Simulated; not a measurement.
Crystal: Te2Au.

```
Au Te
1.0
     3.59735   -2.20730    0.00000
     3.59735    2.20730    0.00000
    -0.00336    0.00000    5.07030
Au Te
1 2
Direct
  0.00000 0.00000 0.00000
  0.31065 0.31065 0.71167
  0.68935 0.68935 0.28833
```

| Item | Value |
| --- | --- |
| Program | unnamed code |
| Task | relaxation of cell and atoms |
| Functional | BLYP |
| Potentials or basis | built-in PAW |
| Cutoff | 420 eV (not typed: the program's choice for these potentials) |
| k mesh | 7 × 7 × 5 |
| Occupations | fermi-dirac, width 0.05 eV |
| Spin | no spin polarisation |

At the start: volume 26.84 Å³/atom.

**Question.** How do energy, volume and symmetry change on relaxing?

**Answer.** It ends after 14 steps and the volume is 31.83 Å³/atom (+18.6 %); space group C2/m (No. 12, to 0.05 Å).

The path:
```tsv
step	energy change (eV)	largest force (eV/Å)	volume (Å³)
1	0.0000	0.4338	80.52
2	-0.1809	0.2275	90.44
3	-0.2006	0.1280	90.35
4	-0.2101	0.0906	90.47
5	-0.2211	0.0803	91.74
6	-0.2324	0.0638	93.05
7	-0.2344	0.0206	94.01
8	-0.2346	0.0055	94.82
9	-0.2348	0.0012	94.70
10	-0.2391	0.0014	94.70
11	-0.2395	0.0008	95.06
12	-0.2395	0.0139	95.46
13	-0.2395	0.0008	95.49
14	-0.2397	0.0008	95.49
```

Final structure:
```
CELL_PARAMETERS angstrom
4.02980 -2.26363 0.13237
4.02980 2.26363 0.13237
0.18281 0.00000 5.23981
ATOMIC_POSITIONS crystal
Au 0.00000 0.00000 0.00000
Te 0.28352 0.28352 0.70212
Te 0.71648 0.71648 0.29788
```

Caveat: the volume moved by over 15 %; the plane-wave basis is chosen anew once the cell has moved, so the energies of steps on either side of that aren't comparable; the volume moved by +19 % from the deposited cell, more than functionals usually miss; the PAW data sets come from PBE, with cores solved anew for the run's functional, which leaves a small shift of forces and pressure.

Cost: the BLYP cell relaxation behind this (3 atoms in its input) took 61 s of wall time on 2 threads of Intel Xeon Platinum 8488C (Sapphire Rapids), with a peak memory of 0.56 GiB. Command: `dft run input.yaml --threads 2 --pin off --max-ram 5632MiB --backend cpu --events-out ev --progress --plain --runs-dir out`. The host was shared, and the program was a development build.
